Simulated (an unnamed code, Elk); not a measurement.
# Where the states of Sb lie

```cif
data_structure
_symmetry_space_group_name_H-M 'I4/mmm'
_symmetry_Int_Tables_number 139
_cell_length_a 3.0100
_cell_length_b 3.0100
_cell_length_c 4.9600
_cell_angle_alpha 90.000
_cell_angle_beta 90.000
_cell_angle_gamma 90.000
_cell_volume 44.94
loop_
_atom_site_label
_atom_site_type_symbol
_atom_site_symmetry_multiplicity
_atom_site_Wyckoff_symbol
_atom_site_fract_x
_atom_site_fract_y
_atom_site_fract_z
_atom_site_occupancy
Sb1 Sb 2 a 0.00000 0.00000 0.00000 1
```

The runs use the primitive cell with vectors (-1.505, 1.505, 2.480), (1.505, -1.505, 2.480), (1.505, 1.505, -2.480) Å, to which the k mesh refers.

The cell comes from COD entry 9013010, which wasn't checked; take it as a given geometry.

No spin–orbit coupling, which matters for the heavy atoms here.

Computed with DFT, PBE, all-electron APW+lo, Dirac cores, scalar-relativistic bands in Elk 11.2.3 with local patches.

Settings: a Γ-centred 15×15×15 k mesh, Fermi–Dirac smearing of 0.0544 eV, R·Kmax = 8 on the mean sphere radius, lmax = 10, no spin polarisation; the unnamed code's LAPW agrees with Elk's plain run of this crystal in finding no gap (where the two part, Elk's levels and gaps are left out).

(1) Which of the resolved shells contributes most within 0.3 eV of the Fermi level?

(2) Tabulate the density of states.

Results:

(1) Sb p, with 48 % of all states there; Sb d follows with 6 %.

(2) States per eV and cell, averaged over 0.4 eV, from -5.9 to 3.9 eV, with energies (bin centres) from the Fermi level; empty bins are left out. The partial columns, the largest 5 alone, are parts inside the muffin-tin spheres by angular momentum, or the part between the spheres (interstitial), summed over atoms of an element.
```json
{"E (eV)": "-5.8", "total": "0.28", "Sb p": "0.12", "interstitial": "0.13", "Sb s": "0.02", "Sb d": "0.01", "Sb f": "0.00"}
{"E (eV)": "-5.4", "total": "0.38", "Sb p": "0.17", "interstitial": "0.18", "Sb s": "0.02", "Sb d": "0.01", "Sb f": "0.00"}
{"E (eV)": "-5.0", "total": "0.50", "Sb p": "0.22", "interstitial": "0.22", "Sb s": "0.04", "Sb d": "0.01", "Sb f": "0.00"}
{"E (eV)": "-4.7", "total": "0.61", "Sb p": "0.28", "interstitial": "0.27", "Sb s": "0.05", "Sb d": "0.01", "Sb f": "0.00"}
{"E (eV)": "-4.3", "total": "0.54", "Sb p": "0.24", "interstitial": "0.23", "Sb s": "0.06", "Sb d": "0.01", "Sb f": "0.00"}
{"E (eV)": "-3.9", "total": "0.41", "Sb p": "0.18", "interstitial": "0.17", "Sb s": "0.05", "Sb d": "0.01", "Sb f": "0.00"}
{"E (eV)": "-3.5", "total": "0.39", "Sb p": "0.17", "interstitial": "0.16", "Sb s": "0.05", "Sb d": "0.01", "Sb f": "0.00"}
{"E (eV)": "-3.1", "total": "0.44", "Sb p": "0.19", "interstitial": "0.18", "Sb s": "0.05", "Sb d": "0.02", "Sb f": "0.00"}
{"E (eV)": "-2.7", "total": "0.48", "Sb p": "0.21", "interstitial": "0.20", "Sb s": "0.05", "Sb d": "0.02", "Sb f": "0.00"}
{"E (eV)": "-2.3", "total": "0.48", "Sb p": "0.21", "interstitial": "0.20", "Sb s": "0.05", "Sb d": "0.02", "Sb f": "0.00"}
{"E (eV)": "-2.0", "total": "0.49", "Sb p": "0.22", "interstitial": "0.20", "Sb s": "0.04", "Sb d": "0.02", "Sb f": "0.00"}
{"E (eV)": "-1.6", "total": "0.49", "Sb p": "0.23", "interstitial": "0.20", "Sb s": "0.04", "Sb d": "0.02", "Sb f": "0.00"}
{"E (eV)": "-1.2", "total": "0.51", "Sb p": "0.24", "interstitial": "0.20", "Sb s": "0.04", "Sb d": "0.03", "Sb f": "0.00"}
{"E (eV)": "-0.8", "total": "0.52", "Sb p": "0.24", "interstitial": "0.21", "Sb s": "0.04", "Sb d": "0.03", "Sb f": "0.01"}
{"E (eV)": "-0.4", "total": "0.55", "Sb p": "0.26", "interstitial": "0.22", "Sb s": "0.03", "Sb d": "0.03", "Sb f": "0.01"}
{"E (eV)": "0.0", "total": "0.61", "Sb p": "0.29", "interstitial": "0.24", "Sb s": "0.03", "Sb d": "0.03", "Sb f": "0.01"}
{"E (eV)": "0.4", "total": "0.66", "Sb p": "0.32", "interstitial": "0.26", "Sb s": "0.03", "Sb d": "0.04", "Sb f": "0.01"}
{"E (eV)": "0.7", "total": "0.64", "Sb p": "0.32", "interstitial": "0.25", "Sb s": "0.03", "Sb d": "0.04", "Sb f": "0.01"}
{"E (eV)": "1.1", "total": "0.63", "Sb p": "0.32", "interstitial": "0.24", "Sb s": "0.02", "Sb d": "0.04", "Sb f": "0.01"}
{"E (eV)": "1.5", "total": "0.63", "Sb p": "0.33", "interstitial": "0.23", "Sb s": "0.02", "Sb d": "0.04", "Sb f": "0.01"}
{"E (eV)": "1.9", "total": "0.64", "Sb p": "0.34", "interstitial": "0.23", "Sb s": "0.02", "Sb d": "0.03", "Sb f": "0.01"}
{"E (eV)": "2.3", "total": "0.63", "Sb p": "0.35", "interstitial": "0.22", "Sb s": "0.02", "Sb d": "0.03", "Sb f": "0.01"}
{"E (eV)": "2.7", "total": "0.57", "Sb p": "0.32", "interstitial": "0.20", "Sb s": "0.01", "Sb d": "0.03", "Sb f": "0.01"}
{"E (eV)": "3.1", "total": "0.48", "Sb p": "0.27", "interstitial": "0.16", "Sb s": "0.01", "Sb d": "0.03", "Sb f": "0.01"}
{"E (eV)": "3.4", "total": "0.43", "Sb p": "0.24", "interstitial": "0.14", "Sb s": "0.01", "Sb d": "0.02", "Sb f": "0.01"}
{"E (eV)": "3.8", "total": "0.40", "Sb p": "0.22", "interstitial": "0.13", "Sb s": "0.01", "Sb d": "0.02", "Sb f": "0.01"}
```

Wall times: unnamed code, 50 s on one thread of Arm Neoverse V2. The times give a sense of scale. Some hosts were shared, and the unnamed code was a development build.
